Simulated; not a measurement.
BiSe, DFT, PBEsol, all-electron LAPW, scalar-relativistic, run on 1 thread of Arm Neoverse V1 on a shared host.

The cell is COD entry 9008603, as deposited and not checked against the literature; nothing was relaxed. The listed cell was then made from it by scaling, straining or moving an atom.

Command: `dft run input.yaml --threads 1 --pin off --max-ram 3072MiB --backend cpu --events-out ev --progress --plain --runs-dir out`

```yaml
crystal:
  lattice:
    - [0.0, 2.9351, 2.995]
    - [2.9351, 0.0, 2.995]
    - [2.9351, 2.9351, 0.0]
  atoms:
    - { symbol: Bi, position: [0.0, 0.0, 0.0] }
    - { symbol: Se, position: [0.5, 0.5, 0.5] }
kpoints:
  mp_grid: { grid: [8, 8, 8] }
  band_path:
    path:
      - [0.0, 0.0, 0.0]
      - [0.0, 0.5, 0.5]
      - [0.25, 0.75, 0.5]
      - [0.0, 0.5, 0.0]
      - [0.0, 0.0, 0.0]
      - [0.5, 0.5, 0.0]
      - [0.37005, 0.62995, 0.0]
      - [-0.37005, 0.37005, 0.0]
      - [0.0, 0.0, 0.0]
    npoints: 5
scf:
  occupations: { method: fermi_dirac, width: 0.01 }
hamiltonian:
  xc: pbesol
  pseudopotentials: { kind: all_electron, lapw: { basis_error: 0.001 } }
output:
  forces: true
  stress: true
  eigenvalues: true
```

How large is the problem that the program sets up?

59 irreducible k-points, 339 plane waves at Γ, 37 bands.

Estimate the wall time and the peak memory.

24 s of wall time for 8 SCF iterations, with a peak of 0.39 GiB. Times on shared machines scatter by tens of per cent.
